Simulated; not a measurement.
# HfBe5 (P6/mmm): reference runs

Reference runs on HfBe5: the cell as given and a disturbed copy.

All numbers are computed with an electronic-structure code; they aren't measurements. Logs are shortened: lines on timing, memory, paths and dates and some standing lists are left out, and cuts for length are marked.

## Step 1: The structure

The structure is hexagonal, space group P6/mmm (No. 191). The conventional cell has a = 4.519 Å, b = 4.519 Å, c = 3.440 Å, α = 90.00°, β = 90.00°, γ = 120.00°. Around Hf (site symmetry 6/mmm) lie 18 Be at 2.61 to 2.84 Å. Around Be (site symmetry mmm) lie 8 Be at 2.16 to 2.26 Å. Be (site symmetry -6m2) is surrounded by 6 Be at 2.16 Å.

The cell comes from a database or a generator and needn't be the stable form of this composition.

## Step 2: Single point, PBE

input.yaml

```yaml
crystal:
  lattice:
    - [4.5194023444, 0.0, 0.0]
    - [-2.2597011722, 3.9139172402, 0.0]
    - [0.0, 0.0, 3.43969043]
  atoms:
    - { symbol: Hf, position: [0.0, 0.0, 0.0] }
    - { symbol: Be, position: [0.0, 0.5, 0.5] }
    - { symbol: Be, position: [0.5, 0.5, 0.5] }
    - { symbol: Be, position: [0.5, 0.0, 0.5] }
    - { symbol: Be, position: [0.6666666667, 0.3333333333, 0.0] }
    - { symbol: Be, position: [0.3333333333, 0.6666666667, 0.0] }
hamiltonian:
  xc: pbe
  pseudopotentials: { kind: paw }
kpoints:
  mp_grid: { grid: [7, 7, 8] }
scf:
  occupations: { method: fermi_dirac, width: 0.05 }
output:
  forces: true
  stress: true
  eigenvalues: true
```

Potentials or basis: built-in PAW.

Started as:

```
$ dft run input.yaml --threads 2 --pin off --max-ram 5120MiB --backend cpu --events-out ev --progress --plain --runs-dir out
```

Log:

```text
Warning: RAYON_NUM_THREADS=2 ignored (pool sized by the plan → 2); use --threads N
Engine: dft, aarch64-unknown-linux-gnu
Pseudopotentials: kind: paw
Pseudopotential: Hf, paw, valence charge 26, recommended cutoff 420 eV (normal), Hf.paw
Pseudopotential: Be, paw, valence charge 2, recommended cutoff 420 eV (normal), Be.paw
Functional definition: PBE
  parameter kappa = 0.804
  parameter beta = 0.06672455060314922
  exchange = pbe_x(kappa = kappa, mu = beta*pi^2/3)
  correlation = pbe_c(beta = beta)
Crystal: 6 atoms, lattice volume = 60.843 Å³
Basis set: ecut = 420 eV, 1217 PW (Γ), exchange–correlation on 64×64×48 points (8 copies of the dense FFT grid, shifted against one another)
Bands: 24, of which v1, the nominal top of the filled ones, is band 18 counted from 1 (17 counted from 0)
Symmetry: 24 space group operations
Space group: P6/mmm (ITA 191), of the structure as read, at distance tolerance 3.9e-5 Å
k-points: 40 of 392
Non-local potential: Hf, projectors of the file, l = 0: 3, l = 1: 2, l = 2: 2, l = 3: 3
Non-local potential: Be, projectors of the file, l = 0: 2, l = 1: 2, l = 2: 1
PAW form: soft (Blöchl's): semilocal exchange-correlation on the pseudo side does not see the compensation charge
PAW one-centre angular grid: Hf, 590 points (default); XC on 64 Gauss nodes
PAW one-centre angular grid: Be, 110 points (default); XC on 64 Gauss nodes
Initial density: superposition of atomic densities (neutral atoms: chi_scale 0, normalization atom), corrected by the library's trained network
Initial wavefunctions: pseudopotential atomic-orbital guess
Functional: x = pbe(κ = 0.804, μ = 0.2195149727645171), c = pbe(β = 0.06672455060314922)
SCF iter   1: F=—  HF=-16186.544096 eV  |F-HF|=—  |Δ(HF+E_count)|=         —  Δρ=2.62e-3  dr2=4.79e-3  ethr=1.77e-3  ⟨swp⟩=5.8  Hψ=4390  notcnv=0
preconditioner: auto → Kerker (q_TF=auto, 2.500 Å⁻¹)  [metal: Δε(μ)=0.055 eV  Ē_g=11.261 eV  σ=0.050 eV  W_gap=0.26  n_scr=20 (ndim 8)  ℏωp=25.2 eV  f_vac=0.000  D(μ)=1.87/eV (n_scr^D=8)]
SCF iter   2: F=—  HF=-16186.543324 eV  |F-HF|=—  |Δ(HF+E_count)|=   7.73e-4  Δρ=1.65e-3  dr2=1.99e-3  ethr=1.33e-5  ⟨swp⟩=1.1  Hψ=1284  notcnv=0  defer=5
SCF iter   3: F=—  HF=-16186.542875 eV  |F-HF|=—  |Δ(HF+E_count)|=   4.49e-4  Δρ=2.35e-4  dr2=4.96e-5  ethr=5.52e-6  ⟨swp⟩=2.0  Hψ=1158  notcnv=0  defer=5
SCF iter   4: F=—  HF=-16186.542928 eV  |F-HF|=—  |Δ(HF+E_count)|=   5.39e-5  Δρ=7.78e-5  dr2=4.03e-6  ethr=1.38e-7  ⟨swp⟩=2.0  Hψ=1200  notcnv=0  defer=5
SCF iter   5: F=—  HF=-16186.542928 eV  |F-HF|=—  |Δ(HF+E_count)|=   4.47e-7  Δρ=2.41e-5  dr2=2.28e-7  ethr=1.12e-8  ⟨swp⟩=2.0  Hψ=1532  notcnv=0  defer=5
SCF iter   6: F=—  HF=-16186.542928 eV  |F-HF|=—  |Δ(HF+E_count)|=   1.66e-7  Δρ=6.95e-6  dr2=4.80e-8  ethr=2.78e-10  ⟨swp⟩=7.0  Hψ=4005  notcnv=0
SCF iter   7: F=-16186.542928 eV  HF=-16186.542928 eV  |F-HF|=1.06e-8  |Δ(HF+E_count)|=   4.90e-8  Δρ=2.27e-6  dr2=3.74e-9  ethr=1.33e-10  ⟨swp⟩=4.0  Hψ=2897  notcnv=0
SCF 1 converged in 7 iterations: F = -16186.542928 eV  dr2 = 3.74e-9
SCF converged after 7 iterations
Free energy (F): -16186.542928 eV
Harris-Foulkes:  -16186.542928 eV  (|F-HF|=1.06e-8)
Internal energy: -16186.528380 eV  (E = F + TS)
E sigma→0 (E₀):  -16186.535654 eV
Entropy (-TS):   -0.014548 eV (-2.425 meV/atom)
Fermi energy:    11.833373 eV
--- Per-component energies (eV) ---
  E_band       = -87.978891
  E_kinetic    = 527.251238
  E_local      = -6856.189521  (includes V_loc(G=0)·N_el)
  E_nonlocal   = -1221.353822
  E_hartree    = 3207.917003
  E_xc         = -398.776542
  E_vxc        = -370.060026  (∫ρ·V_xc dr)
  E_paw        = -7225.270396  (= ΣΔE_a)
  E_vpaw       = 1416.540743  (= ΣTr[D̂ρ^β])
  E_aug_tail   = -0.000004  (compensation charges beyond the density's cutoff)
  E_ewald      = -4220.106336
  E_smearing   = -0.014548  (= −TS)
  E_closure    = -0.000000  (closes the sum)
  Σ components = -16186.542928   (vs F -16186.542928, Δ=0.00e0)
--- Forces (eV/Å), atoms counted from 1 ---
  atom   1  Hf     0.00000000     0.00000000     0.00000000
  atom   2  Be     0.00000000    -0.00000000     0.00000000
  atom   3  Be     0.00000000     0.00000000     0.00000000
  atom   4  Be    -0.00000000     0.00000000     0.00000000
  atom   5  Be    -0.00000000    -0.00000000     0.00000000
  atom   6  Be     0.00000000     0.00000000     0.00000000
  max |Σ_I F_I| component: 4.63e-18 eV/Å
--- Stress (GPa, compression-positive) ---
        0.371708       0.000000       0.000000
        0.000000       0.371708       0.000000
        0.000000       0.000000       0.055031
  P = ⅓ Tr σ = 0.2661 GPa (2.661 kbar)
--- Band table (eV; the first three rows and the last of 40) ---
  k-point 0: bands = ["-49.6553", "-18.3959", "-18.3959", "-18.1787", "0.3423", "0.3546", "0.3676", "0.3676", "0.3706", "0.3706", "0.3852", "2.3577", "8.4394", "8.4431", "8.4431", "10.4598", "10.8074", "11.0607", "11.0607", "14.8003", "14.8003", "16.4895", "17.4827", "18.4118"]
  k-point 1: bands = ["-49.6543", "-18.3926", "-18.3926", "-18.2073", "0.3427", "0.3547", "0.3698", "0.3698", "0.3699", "0.3699", "0.3818", "2.5305", "8.4774", "8.5042", "8.5042", "9.2845", "10.8732", "10.8732", "11.7667", "14.9476", "14.9476", "16.9980", "17.2408", "17.7789"]
  k-point 2: bands = ["-49.6520", "-18.3849", "-18.3849", "-18.2759", "0.3437", "0.3550", "0.3678", "0.3678", "0.3739", "0.3757", "0.3757", "3.0332", "7.7562", "8.5744", "8.6615", "8.6615", "10.4651", "10.4651", "13.1393", "15.3218", "15.3218", "16.1068", "16.6994", "16.6994"]
  k-point 39: bands = ["-49.6486", "-18.3887", "-18.3847", "-18.3693", "0.3476", "0.3486", "0.3635", "0.3647", "0.3675", "0.3816", "0.3823", "5.9896", "6.6454", "6.8899", "7.5899", "8.6017", "9.6222", "11.7581", "12.9880", "13.3000", "13.5223", "17.3186", "18.5763", "19.0474"]
```

Run time: 2.1 s. Hardware: 2 threads of Arm Neoverse V1, shared host; peak memory 0.35 GiB.

What came out:

```yaml
Free_energy: -16186.5429 eV
Pressure: 0.3 GPa
Band_gap_on_the_k_mesh: none (metal or under the smearing width)
```

The run has no spin-orbit coupling, so splittings on Hf are missing.

## Step 3: Single point, PBE (atoms moved at random, drawn with an rms of 0.05 Å)

input.yaml

```yaml
crystal:
  lattice:
    - [4.5194023444, 0.0, 0.0]
    - [-2.2597011722, 3.9139172402, 0.0]
    - [0.0, 0.0, 3.43969043]
  atoms:
    - { symbol: Hf, position: [-0.003897, -0.00189, 0.003101] }
    - { symbol: Be, position: [0.007507, 0.516791, 0.486727] }
    - { symbol: Be, position: [0.495781, 0.491612, 0.503302] }
    - { symbol: Be, position: [0.501696, 0.006982, 0.489915] }
    - { symbol: Be, position: [0.658185, 0.342823, 0.004658] }
    - { symbol: Be, position: [0.330777, 0.6731, -0.009038] }
hamiltonian:
  xc: pbe
  pseudopotentials: { kind: paw }
kpoints:
  mp_grid: { grid: [7, 7, 8] }
scf:
  occupations: { method: fermi_dirac, width: 0.05 }
output:
  forces: true
  stress: true
  eigenvalues: true
  write_density: true
  write_potential: true
  elf: true
  volumetric_format: npy
```

Potentials or basis: built-in PAW.

Started as:

```
$ dft run input.yaml --threads 2 --pin off --max-ram 5120MiB --backend cpu --events-out ev --progress --plain --runs-dir out
```

Log:

```text
Warning: RAYON_NUM_THREADS=2 ignored (pool sized by the plan → 2); use --threads N
Engine: dft, aarch64-unknown-linux-gnu
Pseudopotentials: kind: paw
Pseudopotential: Hf, paw, valence charge 26, recommended cutoff 420 eV (normal), Hf.paw
Pseudopotential: Be, paw, valence charge 2, recommended cutoff 420 eV (normal), Be.paw
Functional definition: PBE
  parameter kappa = 0.804
  parameter beta = 0.06672455060314922
  exchange = pbe_x(kappa = kappa, mu = beta*pi^2/3)
  correlation = pbe_c(beta = beta)
Crystal: 6 atoms, lattice volume = 60.843 Å³
Basis set: ecut = 420 eV, 1217 PW (Γ), exchange–correlation on 64×64×48 points (8 copies of the dense FFT grid, shifted against one another)
Bands: 24, of which v1, the nominal top of the filled ones, is band 18 counted from 1 (17 counted from 0)
Symmetry: 1 space group operations
Space group: P1 (ITA 1), of the structure as read, at distance tolerance 3.9e-5 Å
k-points: 197 of 392 (time reversal used)
Non-local potential: Hf, projectors of the file, l = 0: 3, l = 1: 2, l = 2: 2, l = 3: 3
Non-local potential: Be, projectors of the file, l = 0: 2, l = 1: 2, l = 2: 1
PAW form: soft (Blöchl's): semilocal exchange-correlation on the pseudo side does not see the compensation charge
PAW one-centre angular grid: Hf, 590 points (default); XC on 64 Gauss nodes
PAW one-centre angular grid: Be, 110 points (default); XC on 64 Gauss nodes
Initial density: superposition of atomic densities (neutral atoms: chi_scale 0, normalization atom), corrected by the library's trained network
Initial wavefunctions: pseudopotential atomic-orbital guess
Functional: x = pbe(κ = 0.804, μ = 0.2195149727645171), c = pbe(β = 0.06672455060314922)
SCF iter   1: F=—  HF=-16186.478202 eV  |F-HF|=—  |Δ(HF+E_count)|=         —  Δρ=2.66e-3  dr2=4.87e-3  ethr=1.77e-3  ⟨swp⟩=6.0  Hψ=22025  notcnv=0
preconditioner: auto → Kerker (q_TF=auto, 2.500 Å⁻¹)  [metal: Δε(μ)=0.006 eV  Ē_g=11.251 eV  σ=0.050 eV  W_gap=0.03  n_scr=20 (ndim 8)  ℏωp=25.2 eV  f_vac=0.000  D(μ)=1.89/eV (n_scr^D=8)]
SCF iter   2: F=—  HF=-16186.477490 eV  |F-HF|=—  |Δ(HF+E_count)|=   7.12e-4  Δρ=1.67e-3  dr2=2.03e-3  ethr=1.35e-5  ⟨swp⟩=1.1  Hψ=6321  notcnv=0  defer=31
SCF iter   3: F=—  HF=-16186.477026 eV  |F-HF|=—  |Δ(HF+E_count)|=   4.63e-4  Δρ=2.37e-4  dr2=5.17e-5  ethr=5.65e-6  ⟨swp⟩=2.0  Hψ=5712  notcnv=0  defer=31
SCF iter   4: F=—  HF=-16186.477049 eV  |F-HF|=—  |Δ(HF+E_count)|=   2.23e-5  Δρ=8.25e-5  dr2=4.45e-6  ethr=1.43e-7  ⟨swp⟩=2.0  Hψ=5642  notcnv=0  defer=31
SCF iter   5: F=—  HF=-16186.477048 eV  |F-HF|=—  |Δ(HF+E_count)|=   6.22e-7  Δρ=1.45e-5  dr2=2.53e-7  ethr=1.24e-8  ⟨swp⟩=2.4  Hψ=7733  notcnv=0  defer=31
SCF iter   6: F=-16186.477048 eV  HF=-16186.477048 eV  |F-HF|=9.07e-8  |Δ(HF+E_count)|=   2.19e-7  Δρ=1.26e-5  dr2=6.36e-8  ethr=2.78e-10  ⟨swp⟩=10.0  Hψ=35065  notcnv=0
SCF 1 converged in 6 iterations: F = -16186.477048 eV  dr2 = 6.36e-8
SCF converged after 6 iterations
Free energy (F): -16186.477048 eV
Harris-Foulkes:  -16186.477048 eV  (|F-HF|=9.07e-8)
Internal energy: -16186.462515 eV  (E = F + TS)
E sigma→0 (E₀):  -16186.469781 eV
Entropy (-TS):   -0.014533 eV (-2.422 meV/atom)
Fermi energy:    11.832749 eV
--- Per-component energies (eV) ---
  E_band       = -87.945429
  E_kinetic    = 527.410493
  E_local      = -6857.528847  (includes V_loc(G=0)·N_el)
  E_nonlocal   = -1221.265651
  E_hartree    = 3208.533118
  E_xc         = -398.815659
  E_vxc        = -370.109253  (∫ρ·V_xc dr)
  E_paw        = -7225.322761  (= ΣΔE_a)
  E_vpaw       = 1416.467287  (= ΣTr[D̂ρ^β])
  E_aug_tail   = -0.000004  (compensation charges beyond the density's cutoff)
  E_ewald      = -4219.473204
  E_smearing   = -0.014533  (= −TS)
  E_closure    = -0.000000  (closes the sum)
  Σ components = -16186.477048   (vs F -16186.477048, Δ=0.00e0)
--- Forces (eV/Å), atoms counted from 1 ---
  atom   1  Hf    -0.14473359     0.48234525    -0.23406626
  atom   2  Be    -0.23159996    -0.42125270     0.34569750
  atom   3  Be    -0.32603199     0.45349312    -0.15163271
  atom   4  Be    -0.00813280    -0.11130989     0.26105838
  atom   5  Be     0.45787196    -0.24858805    -0.30742407
  atom   6  Be     0.25262796    -0.15467577     0.08636090
  max |Σ_I F_I| component: 1.20e-5 eV/Å
--- Stress (GPa, compression-positive) ---
        0.374757       0.471740      -0.018404
        0.471740       0.956199      -0.100728
       -0.018404      -0.100728       0.467867
  P = ⅓ Tr σ = 0.5996 GPa (5.996 kbar)
--- Band table (eV; the first three rows and the last of 197) ---
  k-point 0: bands = ["-49.6529", "-18.3954", "-18.3934", "-18.1781", "0.3456", "0.3579", "0.3694", "0.3713", "0.3733", "0.3737", "0.3880", "2.3582", "8.3996", "8.4227", "8.4955", "10.4362", "10.8132", "11.0320", "11.1107", "14.7866", "14.8003", "16.4302", "17.3950", "18.4212"]
  k-point 1: bands = ["-49.6520", "-18.3922", "-18.3902", "-18.2068", "0.3460", "0.3580", "0.3717", "0.3724", "0.3728", "0.3737", "0.3846", "2.5310", "8.4519", "8.4768", "8.5489", "9.2818", "10.8495", "10.9028", "11.7657", "14.9203", "14.9590", "16.8295", "17.2770", "17.7865"]
  k-point 2: bands = ["-49.6497", "-18.3844", "-18.3824", "-18.2753", "0.3470", "0.3582", "0.3702", "0.3708", "0.3769", "0.3775", "0.3794", "3.0334", "7.7515", "8.5681", "8.6311", "8.6976", "10.4500", "10.4839", "13.1326", "15.2638", "15.3516", "16.0407", "16.6963", "16.7385"]
  k-point 196: bands = ["-49.6518", "-18.4052", "-18.3975", "-18.2051", "0.3493", "0.3527", "0.3710", "0.3720", "0.3728", "0.3740", "0.3874", "3.7939", "5.7204", "7.4822", "9.7868", "9.9853", "11.1540", "11.4204", "12.3751", "13.9466", "14.7694", "16.5619", "16.8286", "18.3855"]
```

v_z.tsv:

```text
# z_ang	v_es[eV]	v_tot[eV]
# format = dft-planar-average/11
# xc	pbe
# density_cutoff_ev	1680
# datasets	Hf=:simpson_from_first_knot:soft	Be=:simpson_from_first_knot:soft
# lattice	4.519402344	0.000000000	0.000000000
# lattice	-2.259701172	3.913917240	0.000000000
# lattice	0.000000000	0.000000000	3.439690430
# sites	6
# site	72	-0.013341276	-0.007397304	0.010666480
# site	4	-1.133866075	2.022677204	1.674190204
# site	4	1.129737601	1.924128682	1.731203073
# site	4	2.251588845	0.027326970	1.685155937
# site	4	2.199925297	1.341780850	0.016022078
# site	4	-0.026090510	2.634457694	-0.031087922
0.000000	-1.201051e0	-1.418510e1
0.143320	-6.408510e-1	-1.347963e1
0.286641	8.539725e-1	-1.152438e1
0.429961	2.997759e0	-8.821795e0
0.573282	5.423366e0	-5.955229e0
0.716602	7.508497e0	-3.491833e0
[... 16 lines left out ...]
3.153050	8.040879e-1	-1.147946e1
3.296370	-6.869677e-1	-1.347343e1
```

Wall time 21 s (2 threads of Arm Neoverse V1, shared host); peak memory 0.56 GiB.

What came out:

```yaml
Free_energy: -16186.4770 eV
Pressure: 0.6 GPa
Largest_force: 0.605 eV/Å
Band_gap_on_the_k_mesh: none (metal or under the smearing width)
```

Forces in eV/Å, atoms in the order of the input:
```
Hf  -0.145  0.482 -0.234
Be  -0.232 -0.421  0.346
Be  -0.326  0.453 -0.152
Be  -0.008 -0.111  0.261
Be   0.458 -0.249 -0.307
Be   0.253 -0.155  0.086
```

Stress tensor (GPa, compression positive):
```
 0.37  0.47 -0.02
 0.47  0.96 -0.10
-0.02 -0.10  0.47
```
